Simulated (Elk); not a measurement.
# HfTe2 (P-3m1) in Elk: settings compared

One crystal, HfTe2, is run at these levels: PBEsol, LDA, TB-mBJ; tasks: band structure.

Everything below comes from runs of Elk 11.2.3 (patched build). Logs are shortened: lines on timing, memory, paths and dates and some standing lists are left out, and cuts for length are marked.

## Step 1: The crystal as given

It takes space group P-3m1 (No. 164, trigonal). Conventional cell: a = 3.992 Å, b = 3.992 Å, c = 7.032 Å, α = 90.00°, β = 90.00°, γ = 120.00°. Hf (site symmetry -3m) has 6 Te at 2.89 Å as nearest neighbours. Te (site symmetry 3m) has 3 Hf at 2.89 Å as nearest neighbours.

The cell is a database's computed one.

## Step 2: Band structure, PBEsol

File elk.in:

```
tasks
  0
  21

xctype
  22

rgkmax
  8.0

gmaxvr
  14.0

lmaxapw
  10

lmaxo
  10

nrmtscf
  1.5

nempty
  8

epspot
  1e-06

epsengy
  1e-05

maxscl
  120

stype
  3

swidth
  0.001837466

tforce
  .true.

plot1d
  8 80
  0.0 0.0 0.0
  0.5 0.0 0.0
  0.3333333333 0.3333333333 0.0
  0.0 0.0 0.0
  0.0 0.0 0.5
  0.5 0.0 0.5
  0.3333333333 0.3333333333 0.5
  0.0 0.0 0.5

sppath
  './'

avec
  7.54454286776 0.00000000000 0.00000000000
  -3.77227143398 6.53376578349 0.00000000000
  0.00000000000 0.00000000000 13.28923953093

atoms
  2
  'Hf.in'
  1
  0.0000000000 0.0000000000 0.0000000000   0.000 0.000 0.000
  'Te.in'
  2
  0.6666666667 0.3333333333 0.7526993500   0.000 0.000 0.000
  0.3333333333 0.6666666667 0.2473006500   0.000 0.000 0.000

ngridk
  8 8 4
```

File Hf.in:

```
 'Hf'                                       : spsymb
 'hafnium'                                  : spname
  -72.0000                                  : spzn
   325367.3659                              : spmass
  0.235702E-06    2.6500    52.7922    700    : rminsp, rmt, rmaxsp, nrmt
  21                                        : nstsp
   1   0   1   2.00000  T                   : nsp, lsp, ksp, occsp, spcore
   2   0   1   2.00000  T
   2   1   1   2.00000  T
   2   1   2   4.00000  T
   3   0   1   2.00000  T
   3   1   1   2.00000  T
   3   1   2   4.00000  T
   3   2   2   4.00000  T
   3   2   3   6.00000  T
   4   0   1   2.00000  T
   4   1   1   2.00000  T
   4   1   2   4.00000  T
   4   2   2   4.00000  T
   4   2   3   6.00000  T
   4   3   3   6.00000  F
   4   3   4   8.00000  F
   5   0   1   2.00000  F
   5   1   1   2.00000  F
   5   1   2   4.00000  F
   5   2   2   2.00000  F
   6   0   1   2.00000  F
   1                                        : apword
    0.1500   0  F                           : apwe0, apwdm, apwve
   0                                        : nlx
   7                                        : nlorb
   0   2                                    : lorbl, lorbord
    0.1500   0  F                           : lorbe0, lorbdm, lorbve
    0.1500   1  F
   1   2                                    : lorbl, lorbord
    0.1500   0  F                           : lorbe0, lorbdm, lorbve
    0.1500   1  F
   2   2                                    : lorbl, lorbord
    0.1500   0  F                           : lorbe0, lorbdm, lorbve
    0.1500   1  F
   3   2                                    : lorbl, lorbord
    0.1500   0  F                           : lorbe0, lorbdm, lorbve
    0.1500   1  F
   3   2                                    : lorbl, lorbord
    0.1500   0  F                           : lorbe0, lorbdm, lorbve
   -0.5852   0  T
   0   2                                    : lorbl, lorbord
    0.1500   0  F                           : lorbe0, lorbdm, lorbve
   -2.4529   0  T
   1   2                                    : lorbl, lorbord
    0.1500   0  F                           : lorbe0, lorbdm, lorbve
   -1.2221   0  T
```

File Te.in:

```
 'Te'                                       : spsymb
 'tellurium'                                : spname
  -52.0000                                  : spzn
   232600.5708                              : spmass
  0.277350E-06    2.4600    40.9670    600    : rminsp, rmt, rmaxsp, nrmt
  17                                        : nstsp
   1   0   1   2.00000  T                   : nsp, lsp, ksp, occsp, spcore
   2   0   1   2.00000  T
   2   1   1   2.00000  T
   2   1   2   4.00000  T
   3   0   1   2.00000  T
   3   1   1   2.00000  T
   3   1   2   4.00000  T
   3   2   2   4.00000  T
   3   2   3   6.00000  T
   4   0   1   2.00000  T
   4   1   1   2.00000  T
   4   1   2   4.00000  T
   4   2   2   4.00000  F
   4   2   3   6.00000  F
   5   0   1   2.00000  F
   5   1   1   2.00000  F
   5   1   2   2.00000  F
   1                                        : apword
    0.1500   0  F                           : apwe0, apwdm, apwve
   0                                        : nlx
   5                                        : nlorb
   0   2                                    : lorbl, lorbord
    0.1500   0  F                           : lorbe0, lorbdm, lorbve
    0.1500   1  F
   1   2                                    : lorbl, lorbord
    0.1500   0  F                           : lorbe0, lorbdm, lorbve
    0.1500   1  F
   2   2                                    : lorbl, lorbord
    0.1500   0  F                           : lorbe0, lorbdm, lorbve
    0.1500   1  F
   2   2                                    : lorbl, lorbord
    0.1500   0  F                           : lorbe0, lorbdm, lorbve
   -1.5022   0  T
   0   2                                    : lorbl, lorbord
    0.1500   0  F                           : lorbe0, lorbdm, lorbve
   -0.5594   0  T
```

Potentials or basis: APW+lo.

The run is started by

```bash
OMP_NUM_THREADS=4 elk
```

INFO.OUT:

```text
┌─────────────────────────┐
│ Elk code version 11.2.3 │
└─────────────────────────┘

All units are atomic (Hartree, Bohr, etc.)

┌─────────────────────────────────────────────────┐
│ Ground-state run starting from atomic densities │
└─────────────────────────────────────────────────┘

Lattice vectors :
   7.544542868       0.000000000       0.000000000
  -3.772271434       6.533765783       0.000000000
   0.000000000       0.000000000       13.28923953

Reciprocal lattice vectors :
  0.8328119301      0.4808241920      -0.000000000
   0.000000000      0.9616483840       0.000000000
   0.000000000      -0.000000000      0.4728024724

Unit cell volume      :    655.0834418
Brillouin zone volume :   0.3786543784

Muffin-tin inner radius fraction :   0.1000000000E-01

Nuclei treated as point charges

Species : 1 (Hf)
 parameters loaded from : Hf.in
 name : hafnium
 nuclear charge    :   -72.00000000
 electronic charge :    72.00000000
 atomic mass :    325367.3659
 muffin-tin radius :    2.650000000
 number of radial points in muffin-tin :   1049
 inner part over the whole radius :   0.9846309395E-02
 number on inner part of muffin-tin    :    758
 approximate nuclear radius :   0.1000320365E-03
 number of mesh points to nuclear radius :    408
 atomic positions (lattice), magnetic fields (Cartesian) :
  1 :   0.00000000  0.00000000  0.00000000    0.00000000  0.00000000  0.00000000

Species : 2 (Te)
 parameters loaded from : Te.in
 name : tellurium
 nuclear charge    :   -52.00000000
 electronic charge :    52.00000000
 atomic mass :    232600.5708
 muffin-tin radius :    2.460000000
 number of radial points in muffin-tin :    897
 inner part over the whole radius :   0.9916890260E-02
 number on inner part of muffin-tin    :    645
 approximate nuclear radius :   0.8944870508E-04
 number of mesh points to nuclear radius :    339
 atomic positions (lattice), magnetic fields (Cartesian) :
  1 :  -0.33333333  0.33333333 -0.24730065    0.00000000  0.00000000  0.00000000
  2 :   0.33333333 -0.33333333  0.24730065    0.00000000  0.00000000  0.00000000

Total number of atoms per unit cell :    3
Total muffin-tin volume :    202.6683183
 ratio of muffin-tin to unit cell volume :   0.3093778676

Spin treatment :
 spin-unpolarised

Number of Bravais lattice symmetries :   24
Number of crystal symmetries         :   12
Crystal has inversion symmetry
Real symmetric eigensolver will be used

k-point grid :      8     8     4
k-point offset :    0.000000000       0.000000000       0.000000000
k-point set is reduced with full crystal symmetry group
Total number of k-points :       35

Muffin-tin radius times maximum |G+k| :    8.000000000
 using average radius
Maximum |G+k| for APW functions       :    3.170409511
Maximum (1/2)|G+k|²                   :    5.025748234
Maximum |G| for potential and density :    14.00000000
Constant for pseudocharge density :    9
 order of it for each species :   16  16
 order of it for pair densities of each species (exact exchange by exxq0 0: 20) :   14  12
Radial integration step length :    1

G-vector grid sizes :     35    35    60
Number of G-vectors :    30371

Maximum angular momentum used for
 APW functions            :   10
 outer part of muffin-tin :   10
 inner part of muffin-tin :    2

Total nuclear charge    :   -176.0000000
Total core charge       :    118.0000000
Total valence charge    :    58.00000000
Total excess charge     :    0.000000000
Total electronic charge :    176.0000000

Effective Wigner radius, rₛ :   0.9613874496

Number of empty states         :     24
Total number of valence states :     54
Total number of core states    :    118

Third-order local-orbitals added for an l without core states : T
Total number of local-orbitals :     64

Exchange-correlation functional :     22     0     0
 PBEsol, Phys. Rev. Lett. 100, 136406 (2008)
 gradient requirement :    1
 generalised gradient approximation (GGA)

Smearing type :    3
[... 16 lines left out ...]

Energies :
 Fermi                       :     0.10032638833492
 sum of occupied eigenvalues :     -17508.255592232
 electron kinetic            :      31245.836151317
 core electron kinetic       :      30374.543858002
 Coulomb                     :     -59276.461814217
 Coulomb potential           :     -47892.854797678
 nuclear-nuclear             :     -2209.7786564040
 electron-nuclear            :     -66279.034942334
 Madelung                    :     -35330.034415378
 xc potential                :     -861.23694587114
 exchange                    :     -640.38928972822
 correlation                 :     -11.205862256571
 electron entropic           :    -0.16566624293567E-03
 total energy                :     -28682.220980551

Density of states at Fermi energy :    14.82932308
 (states/Hartree/unit cell)
[... 6 lines left out ...]
Charges :
 core                        :    118.0000000
 valence                     :    58.00000000
 interstitial                :    6.956865068
 muffin-tins (core leakage)
  species : 1 (Hf)
   atom 1                    :    69.64092918     (  0.3059989950E-07)
  species : 2 (Te)
   atom 1                    :    49.70110288     (  0.9061028200E-03)
   atom 2                    :    49.70110288     (  0.9061028200E-03)
 total in muffin-tins        :    169.0431349
 total calculated charge     :    175.9981861
 total charge                :    176.0000000
 error                       :   0.1813910205E-02

┌─────────────────┐
│ Loop number : 2 │
└─────────────────┘

Energies :
 Fermi                       :     0.10118523059470
 sum of occupied eigenvalues :     -17508.214801851
 electron kinetic            :      31245.488860915
 core electron kinetic       :      30374.236960493
 Coulomb                     :     -59276.599437674
 Coulomb potential           :     -47892.669245195
 nuclear-nuclear             :     -2209.7786564040
 electron-nuclear            :     -66279.496978240
 Madelung                    :     -35330.264815076
 xc potential                :     -861.03441757123
 exchange                    :     -640.39581687648
 correlation                 :     -11.205998597045
 electron entropic           :    -0.17213621933960E-03
 total energy                :     -28682.712564369

Density of states at Fermi energy :    15.48354181
 (states/Hartree/unit cell)
[... 6 lines left out ...]
Charges :
 core                        :    118.0000000
 valence                     :    58.00000000
 interstitial                :    6.956119268
 muffin-tins (core leakage)
  species : 1 (Hf)
   atom 1                    :    69.64798471     (  0.2894876161E-07)
  species : 2 (Te)
   atom 1                    :    49.69794801     (  0.9059907970E-03)
   atom 2                    :    49.69794801     (  0.9059907970E-03)
 total in muffin-tins        :    169.0438807
 total calculated charge     :    175.9981863
 total charge                :    176.0000000
 error                       :   0.1813691123E-02

RMS change in Kohn-Sham potential (target) :   0.1011997351     (  0.1000000000E-05)
Absolute change in total energy (target)   :   0.4915838177     (  0.1000000000E-04)

[... 14 loops left out; their totals and residuals stand in TOTENERGY.OUT and RMSDVS.OUT ...]

┌──────────────────┐
│ Loop number : 17 │
└──────────────────┘

Energies :
 Fermi                       :     0.20363940956831
 sum of occupied eigenvalues :     -17493.967148009
 electron kinetic            :      31250.828549363
 core electron kinetic       :      30374.999027423
 Coulomb                     :     -59280.425965060
 Coulomb potential           :     -47887.072156133
 nuclear-nuclear             :     -2209.7786564040
 electron-nuclear            :     -66292.752320805
 Madelung                    :     -35336.889886993
 xc potential                :     -857.72354123871
 exchange                    :     -640.60811285374
 correlation                 :     -11.210038425967
 electron entropic           :    -0.22492203135556E-03
 total energy                :     -28681.415791899

Density of states at Fermi energy :    20.51016416
 (states/Hartree/unit cell)
[... 6 lines left out ...]
Charges :
 core                        :    118.0000000
 valence                     :    58.00000000
 interstitial                :    6.900380414
 muffin-tins (core leakage)
  species : 1 (Hf)
   atom 1                    :    69.88483448     ( -0.2484107142E-07)
  species : 2 (Te)
   atom 1                    :    49.60739255     (  0.8857261255E-03)
   atom 2                    :    49.60739255     (  0.8857261255E-03)
 total in muffin-tins        :    169.0996196
 total calculated charge     :    175.9982266
 total charge                :    176.0000000
 error                       :   0.1773374745E-02

RMS change in Kohn-Sham potential (target) :   0.1573077303E-07 (  0.1000000000E-05)
Absolute change in total energy (target)   :   0.8820235962E-05 (  0.1000000000E-04)

Convergence targets achieved

┌──────────────────┐
│ Loop number : 18 │
└──────────────────┘

Energies :
 Fermi                       :     0.20363941139776
 sum of occupied eigenvalues :     -17493.967147749
 electron kinetic            :      31250.828549842
 core electron kinetic       :      30374.999027734
 Coulomb                     :     -59280.425965233
 Coulomb potential           :     -47887.072154967
 nuclear-nuclear             :     -2209.7786564040
 electron-nuclear            :     -66292.752322322
 Madelung                    :     -35336.889887749
 xc potential                :     -857.72354262427
 exchange                    :     -640.60811285214
 correlation                 :     -11.210038427472
 electron entropic           :    -0.22492205485104E-03
 total energy                :     -28681.415791592

Density of states at Fermi energy :    20.51016620
 (states/Hartree/unit cell)
[... 6 lines left out ...]
Charges :
 core                        :    118.0000000
 valence                     :    58.00000000
 interstitial                :    6.900380413
 muffin-tins (core leakage)
  species : 1 (Hf)
   atom 1                    :    69.88483454     ( -0.2484286199E-07)
  species : 2 (Te)
   atom 1                    :    49.60739252     (  0.8857261286E-03)
   atom 2                    :    49.60739252     (  0.8857261286E-03)
 total in muffin-tins        :    169.0996196
 total calculated charge     :    175.9982266
 total charge                :    176.0000000
 error                       :   0.1773374750E-02

┌──────────────────────────────┐
│ Self-consistent loop stopped │
└──────────────────────────────┘

Warning : core states of species 2 leak from the muffin-tin :   0.8857261286E-03

Wrote STATE.OUT

Warning : forces can be off the total's slope at a low rgkmax or by a GGA

Forces :
 species :    1 (Hf)
  atom :    1
   Hellmann-Feynman          :     0.00000000    0.00000000   -0.00000000
   IBS                       :    -0.00000000    0.00000000   -0.00000000
   total force               :    -0.00000000    0.00000000   -0.00000000
   total magnitude           :     0.00000000
 species :    2 (Te)
  atom :    1
   Hellmann-Feynman          :     0.00000000    0.00000000   -0.00188332
   IBS                       :    -0.00000000   -0.00000000    0.00075876
   total force               :     0.00000000    0.00000000   -0.00112456
   total magnitude           :     0.00112456
  atom :    2
   Hellmann-Feynman          :    -0.00000000   -0.00000000    0.00188332
   IBS                       :     0.00000000    0.00000000   -0.00075876
   total force               :    -0.00000000   -0.00000000    0.00112456
   total magnitude           :     0.00112456
```

It took 2.2 min on 4 threads of Intel Xeon at 2.50GHz (Skylake/Cascade Lake), shared host; peak memory 0.41 GiB.

Results:

```
Free energy                          : -780461.0832 eV
Largest force                        : 0.058 eV/Å
Band gap along the path              : none (metal or under the smearing width)
Density of states at the Fermi level : 0.75 states/eV per cell
```

Forces in eV/Å, atoms in the order of the input:
```
Hf   0.000  0.000  0.000
Te   0.000  0.000 -0.058
Te   0.000  0.000  0.058
```

Levels at the corners of the path, in eV from the Fermi level:
| point | band 26 | band 27 | band 28 | band 29 | band 30 | band 31 | band 32 | band 33 |
| --- | --- | --- | --- | --- | --- | --- | --- | --- |
| Γ | -2.17 | -0.19 | 0.33 | 0.33 | 0.85 | 0.88 | 0.88 | 4.01 |
| M | -2.60 | -2.31 | -2.18 | -1.25 | 0.11 | 2.33 | 2.33 | 3.39 |
| K | -3.60 | -2.33 | -2.33 | -2.27 | 1.37 | 2.31 | 2.31 | 3.50 |
| Γ | -2.17 | -0.19 | 0.33 | 0.33 | 0.85 | 0.88 | 0.88 | 4.01 |
| A | -2.14 | -2.14 | 0.20 | 0.20 | 0.87 | 0.87 | 1.32 | 4.34 |
| L | -2.56 | -2.31 | -1.31 | -1.02 | -0.08 | 2.33 | 2.34 | 3.73 |
| H | -3.78 | -2.71 | -1.98 | -1.98 | 1.47 | 1.82 | 1.82 | 4.23 |
| A | -2.14 | -2.14 | 0.20 | 0.20 | 0.87 | 0.87 | 1.32 | 4.34 |

Caveat: spin-orbit coupling is left out, which moves the levels of the heavy elements; forces at this basis size can be off by some per cent; some core charge leaks from the spheres.

## Step 3: Band structure, LDA

elk.in, as its differences from that of step 2:

```diff
@@ -5,3 +5,3 @@
 xctype
-  22
+  3
```

Hf.in is that of step 2.

Te.in is that of step 2.

Potentials or basis: APW+lo.

The run is started by

```bash
OMP_NUM_THREADS=4 elk
```

It took 1.7 min on 4 threads of Intel Xeon at 2.50GHz (Skylake/Cascade Lake), shared host; peak memory 0.39 GiB.

The run converged. Its results:

```
Free energy                          : -780190.9473 eV
Largest force                        : 0.172 eV/Å
Band gap along the path              : none (metal or under the smearing width)
Density of states at the Fermi level : 0.78 states/eV per cell
```

Forces on the atoms (eV/Å):
```
Hf   0.000  0.000  0.000
Te   0.000  0.000  0.172
Te   0.000  0.000 -0.172
```

Levels at the corners of the path, in eV from the Fermi level:
| point | band 27 | band 28 | band 29 | band 30 | band 31 | band 32 |
| --- | --- | --- | --- | --- | --- | --- |
| Γ | -0.17 | 0.35 | 0.35 | 0.83 | 0.85 | 0.85 |
| M | -2.28 | -2.16 | -1.22 | 0.11 | 2.27 | 2.27 |
| K | -2.30 | -2.30 | -2.22 | 1.34 | 2.27 | 2.27 |
| Γ | -0.17 | 0.35 | 0.35 | 0.83 | 0.85 | 0.85 |
| A | -2.12 | 0.22 | 0.22 | 0.84 | 0.84 | 1.29 |
| L | -2.29 | -1.27 | -0.98 | -0.08 | 2.27 | 2.28 |
| H | -2.67 | -1.96 | -1.96 | 1.43 | 1.79 | 1.79 |
| A | -2.12 | 0.22 | 0.22 | 0.84 | 0.84 | 1.29 |

Caveat: spin-orbit coupling is left out, which moves the levels of the heavy elements; some core charge leaks from the spheres.

(Part 1 of 2 ends here.)
